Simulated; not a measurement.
**MgHOF: ²⁵Mg NMR of the central transition**

Cell: an entry of the Crystallography Open Database (COD).

Space group Pnma (No. 62); a = 10.1299, b = 3.0723, c = 4.6760 Å.

```
site  Wyckoff  site symmetry       x       y       z
  Mg       4c            .m.  0.1322  0.7500  0.5109
   H       4c            .m.  0.9247  0.7500  0.9160
   O       4c            .m.  0.4517  0.7500  0.7816
   F       4c            .m.  0.2047  0.2500  0.7473
```

One atom of each set is listed.

The numbers come from a DFT calculation (PBE, plane waves and PAW, scalar-relativistic, 420 eV cutoff, Γ-centred 3×7×5 k-points, Fermi–Dirac smearing 0.02 eV).

²⁵Mg has I = 5/2 and Q = 199.4 mb (Pyykkö 2018); at 11.7 T its Larmor frequency is ν₀ = 30.5 MHz. Only the quadrupole interaction is simulated: positions count from each site's isotropic chemical shift, and shift anisotropy, dipolar and J coupling are left out.

Simulated pattern of one Mg site (static powder, Gaussian broadening 0.8 kHz):

```tsv
offset (kHz)	height
-11.80	0
-11.32	2
-10.85	18
-10.37	41
-9.90	50
-9.42	53
-8.95	56
-8.47	59
-8.00	63
-7.53	68
-7.05	76
-6.58	91
-6.10	100
-5.63	88
-5.15	75
-4.68	68
-4.20	64
-3.73	61
-3.25	59
-2.78	57
-2.30	56
-1.83	55
-1.35	55
-0.88	55
-0.41	54
0.07	50
0.54	45
1.02	46
1.49	48
1.97	52
2.44	57
2.92	66
3.39	83
3.87	97
4.34	79
4.82	58
5.29	42
5.77	18
6.24	2
6.71	0
```

Task: Which |C_Q| and η does the pattern imply?

Result: The pattern spans 16.4 kHz before broadening and its centre of gravity is at -2.59 kHz, which fixes P_Q; the places of the horns and steps fix η. That gives P_Q = 3.63 MHz, |C_Q| = 3.59 MHz and η = 0.27. The sign of C_Q can't be read from the pattern.

The largest force is 0.4 eV/Å, so the atoms aren't at the calculated equilibrium and relaxing them would move these values.

Timing: the run behind this (16 atoms in its input) took 15 s of wall time on one thread of Arm Neoverse V2. Command: `dft run input.yaml --threads 1 --pin off --max-ram 2560MiB --backend cpu --events-out ev --progress --plain --runs-dir out`. The host was shared with other jobs. The program was a development build.
